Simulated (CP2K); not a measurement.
Runs of CP2K 2026.2 on ScB2. It takes space group P6/mmm (No. 191, hexagonal). The conventional cell has a = 3.150 Å, b = 3.150 Å, c = 3.520 Å, α = 90.00°, β = 90.00°, γ = 120.00°. Sc (site symmetry 6/mmm) has 12 B at 2.53 Å as nearest neighbours. B (site symmetry -6m2) has 3 B at 1.82 Å as nearest neighbours. 

```tsv
level	cutoff of the non-local correlation (Ry)	gap on the mesh (eV)	pressure (GPa)
rev-vdW-DF2	300	none	-2.9
optB88-vdW	300	none	-1.8
PBEsol	-	none	-4.5
LDA	-	none	(b)
PBE	-	none	(a)
```

Alike in all rows: task atomic charges; potentials or basis POTENTIAL_UZH Sc GTH-PBE-q11, B GTH-PBE-q3; TZVP-MOLOPT-PBE-GTH basis; no spin polarisation; cell as given; k mesh 10 × 10 × 8; smearing fermi-dirac 0.05 eV.

Fill in the values left out.

(a) -1.4; (b) -6.8.

Caveats: the basis of atomic orbitals isn't converged, which shifts pressures, moduli and gaps; the potentials were made for another functional, which shifts forces and pressure (some runs).

A gap of «none» marks a metal or a gap under the smearing width.

Cost: 5 timed runs behind this (inputs of 3 atoms) took 99 s to 3.2 min of wall time each (median 1.8 min), on one thread of Arm Neoverse V2. Launch command: `OMP_NUM_THREADS=1 cp2k.psmp -i scb2_charges.inp -o scb2_charges.out`. The hosts were shared with other jobs.
